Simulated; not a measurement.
## InTe

**What was measured.** A cell as deposited of cubic InTe (space group Fm-3m), temperature not stated, from the Crystallography Open Database (1965), has a = 6.160 Å and 29.22 Å³/atom.

Computed with an electronic-structure code (plane waves, PAW, 420 eV cutoff): PBEsol, scalar-relativistic, no spin polarisation, Γ-centred 10×10×10 mesh, 0.05 eV Gaussian smearing; PAW files: the program's generated set soft_2.

Space group Fm-3m (No. 225). a = 6.159 Å, b = 6.159 Å, c = 6.159 Å, α = 90.00°, β = 90.00°, γ = 90.00°
| atom | site | symmetry | x | y | z |
| --- | --- | --- | --- | --- | --- |
| In | 4a | m-3m | 0.0000 | 0.0000 | 0.0000 |
| Te | 4b | m-3m | 0.5000 | 0.0000 | 0.0000 |

The chain of runs began from a cell as deposited in COD, expanded in volume.

The cell above was scaled in volume, its shape and atoms being fixed by the lattice's symmetry. Energies are counted from the cell above.

```
V (Å³/atom)  ΔE (meV/atom)  P (GPa)
      28.03            7.3      2.2
      28.62            1.6      1.0
      29.20            0.0     -0.1
      29.79            2.0     -1.0
      30.37            7.1     -1.8
```

Task: What do the points give for the equilibrium volume, the bulk modulus and its pressure derivative (third-order Birch–Murnaghan)?

Result: V0 = 29.16 Å³/atom, B0 = 50 GPa, B0′ = 5.1.

B0·V0 = 49.7 GPa × 29.16 Å³ = 9.04 eV/atom sets the scale: near the minimum ΔE ≈ ½ B0 V0 x², with x = V/V0 − 1, and a pressure of 0.5 GPa squeezes the volume by about 1 %. At the ends of the curve: x = −3.9 % predicts 6.8 meV/atom and the run gives 7.3; x = +4.1 % predicts 7.7 meV/atom and the run gives 7.1. Compression costs more and expansion less than the parabola says, since the crystal stiffens as it shrinks; B0′ measures that.

**Comparison.** The computed cell (6.159 Å, 29.20 Å³/atom) differs from the database's by −0.1 % in volume, about −0.0 % in length. Agreement this close is partly luck: the calculation is for a static lattice, the crystal has zero-point motion and thermal expansion, roughly 0.9 to 2.1 % in volume at 300 K (room temperature assumed) by Grüneisen's rule, γ·3k_BT/(B0·V0) with γ of 1 to 2.5.

Scalar-relativistic only: spin–orbit splittings of the heavy atoms' levels are missing. The cell is a metal with an odd number of electrons, and spin polarisation wasn't tried.

Timing: 5 of the runs behind this (PBEsol single point; inputs of 2 atoms) took 1.5 to 4.3 s of wall time each (median 1.6 s), on 4 threads (processor not recorded). The program was a development build.
